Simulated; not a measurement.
**Germanium, diamond under PBE: how the cold (Marzari-Vanderbilt) smearing moves the result**

How small must the cold (Marzari-Vanderbilt) smearing width be for energy and pressure to settle? The geometry was relaxed under PBE beforehand and stays fixed; 7 values are run, from 0.01 to 1.0 eV. Wanted are the values from which on the energy stays within 10 and 1 meV/atom, and the pressure within 0.5 GPa, of the narrowest run. Within the series other settings stay. Spin polarisation is left out.

Program: an electronic-structure code. Level of theory: DFT PBE, plane waves with PAW, scalar-relativistic. These are calculated values, not measurements.

1 further run of the same task is left out (set aside as unsound or not needed).

**What is known from experiment.**

The values are for bulk germanium in the cubic diamond structure (Fd-3m); all but the Raman line are taken from reference works and serve as general guides rather than fine tests. The room-temperature lattice constant is 0.5658 nm [5] and the density at 298 K is 5.3234 g/cm³ [6]; the two agree to within 0.1%. At room temperature the linear thermal expansion coefficient is 5.8 × 10⁻⁶ /K and the specific heat is 0.31 J/(g K) [7]. The room-temperature elastic constants are C11 = 1.289, C12 = 0.483 and C44 = 0.671, in units of 10¹² dyn/cm² [3]. Coherent inelastic neutron scattering at room temperature puts the zone-centre optical phonon at 9.02 ± 0.02 THz [1]. Micro-Raman scattering with 488 nm excitation gives 301 cm⁻¹ for the same mode in a bulk reference sample [8], which agrees within the neutron uncertainty. At X the neutron frequencies are 2.38 ± 0.02 THz (TA), 7.14 ± 0.02 THz (the degenerate LA/LO mode) and 8.17 ± 0.03 THz (TO) [1]. At L they are 1.87 ± 0.02 THz (TA), 6.63 ± 0.04 THz (LA), 7.27 ± 0.02 THz (the optical mode of L1 symmetry) and 8.55 ± 0.03 THz (TO) [1].

The fundamental gap is indirect, from Γ8 to L6, and magnetotransmission at 1.5 K gives 0.744 ± 0.001 eV [4]. The 1S indirect exciton, measured at 2.1 and 5.1 K, lies at 0.74046 ± 0.00003 eV [4], lower by the exciton binding energy of roughly 4 meV, so it is not itself the band gap. The direct gap at Γ, from magnetoabsorption, is 0.898 ± 0.001 eV at 1.5 K and 0.805 ± 0.001 eV at 293 K [4], a fall of 0.093 eV on warming. Electroreflectance at 10 K gives a valence-band spin-orbit splitting of 0.297 eV [4]. A static calculation without spin-orbit coupling misses the rise of the valence-band top by a third of this splitting, about 0.1 eV, as well as the zero-point lowering of the gaps, and both omissions make its gaps larger. The pressure coefficients are 5 × 10⁻⁶ eV cm²/kgf for the indirect gap and 12 × 10⁻⁶ eV cm²/kgf for the direct gap [9], or about 0.05 and 0.12 eV/GPa. The static dielectric constant at room temperature is 16.0 [7].

Cyclotron and magnetophonon resonance over 30–100 K give electron masses at the L minimum of 0.0807 ± 0.0008 m0 (transverse) and 1.57 ± 0.03 m0 (longitudinal) [2]. At 30 K the electron mass at Γ is 0.0380 ± 0.0005 m0 from piezomagnetoreflectance, and the split-off hole mass is 0.095 ± 0.007 m0 from piezomagnetoabsorption [2]. Cyclotron resonance at 4 K, with the field along [100], [110] and [111] in turn, gives heavy-hole masses of 0.284 ± 0.001, 0.352 ± 0.004 and 0.376 ± 0.001 m0, and light-hole masses of 0.0438 ± 0.0003, 0.0430 ± 0.0003 and 0.0426 ± 0.0002 m0 [2]. These hole masses describe orbits around the field direction, not the band curvature along it.

Sources

[1] a printed reference work, on heat capacities and phonon frequencies of group IV semiconductors
[2] a printed reference work, on effective masses and transport in group IV semiconductors
[3] a printed reference work, on silicon and semiconductor properties for mechanical sensors
[4] a printed reference work, on band gaps and excitons of Group IV semiconductors
[5] a printed reference work, on introduction to compound semiconductors and their properties
[6] a printed reference work, on unit conversions and silicon and germanium properties
[7] a printed reference work, on semiconductor property tables for germanium, silicon, gallium arsenide
[8] "Defect-free high Sn-content GeSn on insulator grown by rapid melting growth" (2016, doi:10.1038/srep38386)
[9] a printed reference work, on pressure dependence of semiconductor energy gaps

The runs below aren't set against these values.

## Step 1: The starting structure

It takes space group Fd-3m (No. 227, cubic). Conventional cell: a = 5.772 Å, b = 5.772 Å, c = 5.772 Å, α = 90.00°, β = 90.00°, γ = 90.00°. Ge (site symmetry -43m) is surrounded by 4 Ge at 2.50 Å.

As a file:

```
Ge
1.0
     0.00000    2.88598    2.88598
     2.88598    0.00000    2.88598
     2.88598    2.88598    0.00000
Ge
2
Direct
  0.50000 0.50000 0.50000
  0.75000 0.75000 0.75000
```

## Step 2: With a width of 0.01 eV

The run at 0.01 eV.

Contents of input.yaml:

```yaml
crystal:
  lattice:
    - [0.0, 2.8859759802, 2.8859759802]
    - [2.8859759802, 0.0, 2.8859759802]
    - [2.8859759802, 2.8859759802, 0.0]
  atoms:
    - { symbol: Ge, position: [0.5, 0.5, 0.5] }
    - { symbol: Ge, position: [0.75, 0.75, 0.75] }
hamiltonian:
  xc: pbe
  pseudopotentials:
    kind: paw
    paw:
      Ge: "pseudopotentials/Ge.paw"
basis:
  ecutwfc: 420
  fft_grid_basis: typed
kpoints:
  mp_grid: { grid: [10, 10, 10], shift: [0, 0, 0] }
magnetization:
  spin_polarized: false
scf:
  occupations: { method: cold, width: 0.01 }
  lower_state_search: "off"
output:
  stress: true
```

Command:

```sh
dft run input.yaml --threads 1 --pin off --max-ram 3584MiB --backend cpu --events-out ev --progress --plain --runs-dir out
```

The program printed:

```text
Engine: dft, x86_64-unknown-linux-gnu
Pseudopotentials: kind: paw
Pseudopotential: Ge, paw, valence charge 14, recommended cutoff 420 eV (normal), <dir>
Functional definition: PBE
  parameter kappa = 0.804
  parameter beta = 0.06672455060314922
  exchange = pbe_x(kappa = kappa, mu = beta*pi^2/3)
  correlation = pbe_c(beta = beta)
Crystal: 2 atoms, lattice volume = 48.074 Å³
Basis set: ecut = 420 eV, 941 PW (Γ)
Bands: 18, of which v1, the nominal top of the filled ones, is band 14 counted from 1 (13 counted from 0)
Symmetry: 48 space group operations
Space group: Fd-3m (ITA 227), of the structure as read, at distance tolerance 3.6e-5 Å
k-points: 47 of 1000
Non-local potential: Ge, projectors of the file, l = 0: 2, l = 1: 2, l = 2: 3, l = 3: 1
PAW form: soft (Blöchl's): semilocal exchange-correlation on the pseudo side does not see the compensation charge
PAW one-centre angular grid: Ge, 590 points (default); XC on 64 Gauss nodes
Initial density: superposition of atomic densities (neutral atoms: chi_scale 0, normalization atom), corrected by the library's trained network
Initial wavefunctions: pseudopotential atomic-orbital guess
Functional: x = pbe(κ = 0.804, μ = 0.2195149727645171), c = pbe(β = 0.06672455060314922)
SCF iter   1: F=—  HF=-8589.964495 eV  |F-HF|=—  |Δ(HF+E_count)|=         —  Δρ=1.64e-3  dr2=1.63e-3  ethr=1.77e-3  ⟨swp⟩=6.0  Hψ=3928  notcnv=0
preconditioner: auto → Kerker (q_TF=auto, 2.493 Å⁻¹)  [metal: Δε(μ)=0.006 eV  Ē_g=23.199 eV  σ=0.010 eV  W_gap=0.36  n_scr=14 (ndim 8)  ℏωp=28.3 eV  f_vac=0.096  D(μ)=0.72/eV (n_scr^D=0)]
SCF iter   2: F=—  HF=-8589.964214 eV  |F-HF|=—  |Δ(HF+E_count)|=   2.81e-4  S|Δr|=    0.00e0  Δρ=1.13e-3  dr2=8.40e-4  ethr=5.80e-6  ⟨swp⟩=2.0  Hψ=2057  notcnv=0
SCF iter   3: F=—  HF=-8589.964222 eV  |F-HF|=—  |Δ(HF+E_count)|=   8.75e-6  S|Δr|=    0.00e0  Δρ=6.52e-4  dr2=3.87e-4  ethr=3.00e-6  ⟨swp⟩=2.0  Hψ=1651  notcnv=0
SCF iter   4: F=—  HF=-8589.964362 eV  |F-HF|=—  |Δ(HF+E_count)|=   1.39e-4  S|Δr|=    0.00e0  Δρ=3.29e-4  dr2=3.98e-5  ethr=1.38e-6  ⟨swp⟩=2.0  Hψ=1222  notcnv=0
SCF iter   5: F=—  HF=-8589.964381 eV  |F-HF|=—  |Δ(HF+E_count)|=   1.95e-5  S|Δr|=    0.00e0  Δρ=5.76e-5  dr2=1.71e-6  ethr=1.42e-7  ⟨swp⟩=2.0  Hψ=1582  notcnv=0
SCF iter   6: F=—  HF=-8589.964385 eV  |F-HF|=—  |Δ(HF+E_count)|=   3.36e-6  S|Δr|=    0.00e0  Δρ=2.52e-5  dr2=1.27e-7  ethr=6.09e-9  ⟨swp⟩=2.0  Hψ=1036  notcnv=0
SCF iter   7: F=-8589.964385 eV  HF=-8589.964385 eV  |F-HF|=3.08e-8  |Δ(HF+E_count)|=   9.50e-8  S|Δr|=    0.00e0  Δρ=1.01e-5  dr2=2.03e-8  ethr=3.57e-10  ⟨swp⟩=4.0  Hψ=2560  notcnv=0
SCF 1 converged in 7 iterations: F = -8589.964385 eV  dr2 = 2.03e-8
SCF converged after 7 iterations
Stability not checked: this state was not tested for a lower state beside it, because cold or Methfessel-Paxton smearing, or corrected tetrahedra, fill the levels in a way that the test cannot read (fill_not_monotonic; see scf.lower_state_search)
Free energy (F): -8589.964385 eV
Harris-Foulkes:  -8589.964385 eV  (|F-HF|=3.08e-8)
Internal energy: -8589.964366 eV  (E = F + TS)
E sigma→0 (E₀):  -8589.964378 eV
Entropy (-TS):   -0.000019 eV (-0.010 meV/atom)
Fermi energy:    7.806279 eV
Step filling:    the computed levels leave a gap of 0.0000 eV = 0.0 smearing widths at the electron count; against every level under it full and every level over it empty, smearing changes F+E_penalty+E_count by -0.012 meV and its σ→0 estimate by -5.94e-3 meV
--- Per-component energies (eV) ---
  E_band       = -317.226765
  E_kinetic    = 221.583439
  E_local      = -5026.387039  (includes V_loc(G=0)·N_el)
  E_nonlocal   = 836.310508
  E_hartree    = 2202.279619
  E_xc         = -150.513900
  E_vxc        = -128.359542  (∫ρ·V_xc dr)
  E_paw        = -4039.237037  (= ΣΔE_a)
  E_vpaw       = -624.942559  (= ΣTr[D̂ρ^β])
  E_aug_tail   = 0.000570  (compensation charges beyond the density's cutoff)
  E_ewald      = -2634.000525
  E_smearing   = -0.000019  (= −TS)
  E_closure    = 0.000000  (closes the sum)
  Σ components = -8589.964385   (vs F -8589.964385, Δ=0.00e0)
--- Stress (GPa, compression-positive) ---
       -0.340829      -0.000000       0.000000
       -0.000000      -0.340829      -0.000000
        0.000000       0.000000      -0.340829
  P = ⅓ Tr σ = -0.3408 GPa (-3.408 kbar)
```

Run time: 3 s. Hardware: 1 thread of Intel Xeon Platinum 8259CL at 2.50GHz (Skylake/Cascade Lake), shared host; peak memory 0.51 GiB.

## Step 3: With a width of 0.03 eV

The run at 0.03 eV.

input.yaml, as its differences from that of step 2:

```diff
@@ -22,3 +22,3 @@
 scf:
-  occupations: { method: cold, width: 0.01 }
+  occupations: { method: cold, width: 0.03 }
   lower_state_search: "off"
```

Command:

```sh
dft run input.yaml --threads 1 --pin off --max-ram 3584MiB --backend cpu --events-out ev --progress --plain --runs-dir out
```

The program printed:

```text
Engine: dft, x86_64-unknown-linux-gnu
Pseudopotentials: kind: paw
Pseudopotential: Ge, paw, valence charge 14, recommended cutoff 420 eV (normal), <dir>
Functional definition: PBE
  parameter kappa = 0.804
  parameter beta = 0.06672455060314922
  exchange = pbe_x(kappa = kappa, mu = beta*pi^2/3)
  correlation = pbe_c(beta = beta)
Crystal: 2 atoms, lattice volume = 48.074 Å³
Basis set: ecut = 420 eV, 941 PW (Γ)
Bands: 18, of which v1, the nominal top of the filled ones, is band 14 counted from 1 (13 counted from 0)
Symmetry: 48 space group operations
Space group: Fd-3m (ITA 227), of the structure as read, at distance tolerance 3.6e-5 Å
k-points: 47 of 1000
Non-local potential: Ge, projectors of the file, l = 0: 2, l = 1: 2, l = 2: 3, l = 3: 1
PAW form: soft (Blöchl's): semilocal exchange-correlation on the pseudo side does not see the compensation charge
PAW one-centre angular grid: Ge, 590 points (default); XC on 64 Gauss nodes
Initial density: superposition of atomic densities (neutral atoms: chi_scale 0, normalization atom), corrected by the library's trained network
Initial wavefunctions: pseudopotential atomic-orbital guess
Functional: x = pbe(κ = 0.804, μ = 0.2195149727645171), c = pbe(β = 0.06672455060314922)
SCF iter   1: F=—  HF=-8589.964631 eV  |F-HF|=—  |Δ(HF+E_count)|=         —  Δρ=1.60e-3  dr2=1.57e-3  ethr=1.77e-3  ⟨swp⟩=6.0  Hψ=3960  notcnv=0
preconditioner: auto → none  [insulator: Δε(μ)=0.213 eV  Ē_g=23.200 eV  σ=0.030 eV  W_gap=0.64  n_scr=14 (ndim 8)  ℏωp=28.3 eV  f_vac=0.096  D(μ)=0.27/eV (n_scr^D=0)  ε∞_Penn≈2.5]
SCF iter   2: F=—  HF=-8589.964344 eV  |F-HF|=—  |Δ(HF+E_count)|=   2.87e-4  S|Δr|=    0.00e0  Δρ=8.93e-4  dr2=3.20e-4  ethr=5.61e-6  ⟨swp⟩=2.0  Hψ=1844  notcnv=0
SCF iter   3: F=—  HF=-8589.964402 eV  |F-HF|=—  |Δ(HF+E_count)|=   5.80e-5  S|Δr|=    0.00e0  Δρ=2.74e-4  dr2=3.17e-5  ethr=1.14e-6  ⟨swp⟩=2.0  Hψ=1506  notcnv=0
SCF iter   4: F=—  HF=-8589.964424 eV  |F-HF|=—  |Δ(HF+E_count)|=   2.26e-5  S|Δr|=    0.00e0  Δρ=8.50e-5  dr2=2.97e-6  ethr=1.13e-7  ⟨swp⟩=2.0  Hψ=1501  notcnv=0
SCF iter   5: F=-8589.964427 eV  HF=-8589.964427 eV  |F-HF|=7.99e-8  |Δ(HF+E_count)|=   3.11e-6  S|Δr|=    0.00e0  Δρ=1.45e-5  dr2=5.01e-8  ethr=3.57e-10  ⟨swp⟩=3.0  Hψ=3819  notcnv=0
SCF 1 converged in 5 iterations: F = -8589.964427 eV  dr2 = 5.01e-8
SCF converged after 5 iterations
Stability not checked: this state was not tested for a lower state beside it, because cold or Methfessel-Paxton smearing, or corrected tetrahedra, fill the levels in a way that the test cannot read (fill_not_monotonic; see scf.lower_state_search)
Free energy (F): -8589.964427 eV
Harris-Foulkes:  -8589.964427 eV  (|F-HF|=7.99e-8)
Internal energy: -8589.964361 eV  (E = F + TS)
E sigma→0 (E₀):  -8589.964405 eV
Entropy (-TS):   -0.000066 eV (-0.033 meV/atom)
Fermi energy:    7.802906 eV
Step filling:    the computed levels leave a gap of 0.0000 eV = 0.0 smearing widths at the electron count; against every level under it full and every level over it empty, smearing changes F+E_penalty+E_count by -0.055 meV and its σ→0 estimate by -0.033 meV
--- Per-component energies (eV) ---
  E_band       = -317.223904
  E_kinetic    = 221.583486
  E_local      = -5026.371654  (includes V_loc(G=0)·N_el)
  E_nonlocal   = 836.305036
  E_hartree    = 2202.264864
  E_xc         = -150.515249
  E_vxc        = -128.360957  (∫ρ·V_xc dr)
  E_paw        = -4039.230889  (= ΣΔE_a)
  E_vpaw       = -624.925702  (= ΣTr[D̂ρ^β])
  E_aug_tail   = 0.000570  (compensation charges beyond the density's cutoff)
  E_ewald      = -2634.000525
  E_smearing   = -0.000066  (= −TS)
  E_closure    = -0.000000  (closes the sum)
  Σ components = -8589.964427   (vs F -8589.964427, Δ=0.00e0)
--- Stress (GPa, compression-positive) ---
       -0.333891       0.000000       0.000000
       -0.000000      -0.333891       0.000000
       -0.000000       0.000000      -0.333891
  P = ⅓ Tr σ = -0.3339 GPa (-3.339 kbar)
```

Run time: 3.2 s. Hardware: 1 thread of Intel Xeon Platinum 8259CL at 2.50GHz (Skylake/Cascade Lake), shared host; peak memory 0.5 GiB.

## Step 4: With a width of 0.1 eV

The run at 0.1 eV.

input.yaml, as its differences from that of step 3:

```diff
@@ -22,3 +22,3 @@
 scf:
-  occupations: { method: cold, width: 0.03 }
+  occupations: { method: cold, width: 0.1 }
   lower_state_search: "off"
```

Command:

```sh
dft run input.yaml --threads 1 --pin off --max-ram 3584MiB --backend cpu --events-out ev --progress --plain --runs-dir out
```

The program printed:

```text
Engine: dft, x86_64-unknown-linux-gnu
Pseudopotentials: kind: paw
Pseudopotential: Ge, paw, valence charge 14, recommended cutoff 420 eV (normal), <dir>
Functional definition: PBE
  parameter kappa = 0.804
  parameter beta = 0.06672455060314922
  exchange = pbe_x(kappa = kappa, mu = beta*pi^2/3)
  correlation = pbe_c(beta = beta)
Crystal: 2 atoms, lattice volume = 48.074 Å³
Basis set: ecut = 420 eV, 941 PW (Γ)
Bands: 18, of which v1, the nominal top of the filled ones, is band 14 counted from 1 (13 counted from 0)
Symmetry: 48 space group operations
Space group: Fd-3m (ITA 227), of the structure as read, at distance tolerance 3.6e-5 Å
k-points: 47 of 1000
Non-local potential: Ge, projectors of the file, l = 0: 2, l = 1: 2, l = 2: 3, l = 3: 1
PAW form: soft (Blöchl's): semilocal exchange-correlation on the pseudo side does not see the compensation charge
PAW one-centre angular grid: Ge, 590 points (default); XC on 64 Gauss nodes
Initial density: superposition of atomic densities (neutral atoms: chi_scale 0, normalization atom), corrected by the library's trained network
Initial wavefunctions: pseudopotential atomic-orbital guess
Functional: x = pbe(κ = 0.804, μ = 0.2195149727645171), c = pbe(β = 0.06672455060314922)
SCF iter   1: F=—  HF=-8589.964687 eV  |F-HF|=—  |Δ(HF+E_count)|=         —  Δρ=1.51e-3  dr2=1.44e-3  ethr=1.77e-3  ⟨swp⟩=5.7  Hψ=3942  notcnv=0
preconditioner: auto → none  [insulator: Δε(μ)=0.213 eV  Ē_g=23.200 eV  σ=0.100 eV  W_gap=1.03  n_scr=14 (ndim 8)  ℏωp=28.3 eV  f_vac=0.096  D(μ)=0.10/eV (n_scr^D=0)  ε∞_Penn≈2.5]
SCF iter   2: F=—  HF=-8589.964308 eV  |F-HF|=—  |Δ(HF+E_count)|=   3.79e-4  S|Δr|=    0.00e0  Δρ=9.03e-4  dr2=3.36e-4  ethr=5.13e-6  ⟨swp⟩=2.0  Hψ=1760  notcnv=0
SCF iter   3: F=—  HF=-8589.964354 eV  |F-HF|=—  |Δ(HF+E_count)|=   4.61e-5  S|Δr|=    0.00e0  Δρ=2.76e-4  dr2=3.21e-5  ethr=1.20e-6  ⟨swp⟩=2.0  Hψ=1502  notcnv=0
SCF iter   4: F=—  HF=-8589.964381 eV  |F-HF|=—  |Δ(HF+E_count)|=   2.69e-5  S|Δr|=    0.00e0  Δρ=8.24e-5  dr2=2.78e-6  ethr=1.15e-7  ⟨swp⟩=2.5  Hψ=1483  notcnv=0
SCF iter   5: F=-8589.964383 eV  HF=-8589.964383 eV  |F-HF|=4.91e-8  |Δ(HF+E_count)|=   1.92e-6  S|Δr|=    0.00e0  Δρ=1.32e-5  dr2=4.32e-8  ethr=3.57e-10  ⟨swp⟩=3.0  Hψ=3809  notcnv=0
SCF 1 converged in 5 iterations: F = -8589.964383 eV  dr2 = 4.32e-8
SCF converged after 5 iterations
Stability not checked: this state was not tested for a lower state beside it, because cold or Methfessel-Paxton smearing, or corrected tetrahedra, fill the levels in a way that the test cannot read (fill_not_monotonic; see scf.lower_state_search)
Free energy (F): -8589.964383 eV
Harris-Foulkes:  -8589.964383 eV  (|F-HF|=4.91e-8)
Internal energy: -8589.965165 eV  (E = F + TS)
E sigma→0 (E₀):  -8589.964644 eV
Entropy (-TS):   0.000782 eV (0.391 meV/atom)
Fermi energy:    7.705066 eV
Step filling:    the computed levels leave a gap of 0.0000 eV = 0.0 smearing widths at the electron count; against every level under it full and every level over it empty, smearing changes F+E_penalty+E_count by -0.011 meV and its σ→0 estimate by -0.271 meV
--- Per-component energies (eV) ---
  E_band       = -317.218485
  E_kinetic    = 221.583412
  E_local      = -5026.393133  (includes V_loc(G=0)·N_el)
  E_nonlocal   = 836.318263
  E_hartree    = 2202.286791
  E_xc         = -150.512392
  E_vxc        = -128.358037  (∫ρ·V_xc dr)
  E_paw        = -4039.248151  (= ΣΔE_a)
  E_vpaw       = -624.958041  (= ΣTr[D̂ρ^β])
  E_aug_tail   = 0.000570  (compensation charges beyond the density's cutoff)
  E_ewald      = -2634.000525
  E_smearing   = 0.000782  (= −TS)
  E_closure    = 0.000000  (closes the sum)
  Σ components = -8589.964383   (vs F -8589.964383, Δ=0.00e0)
--- Stress (GPa, compression-positive) ---
       -0.352640      -0.000000      -0.000000
        0.000000      -0.352640       0.000000
       -0.000000      -0.000000      -0.352640
  P = ⅓ Tr σ = -0.3526 GPa (-3.526 kbar)
```

Run time: 2.5 s. Hardware: 1 thread of Intel Xeon Platinum 8259CL at 2.50GHz (Skylake/Cascade Lake), shared host; peak memory 0.51 GiB.

[end of part 1 of 2]
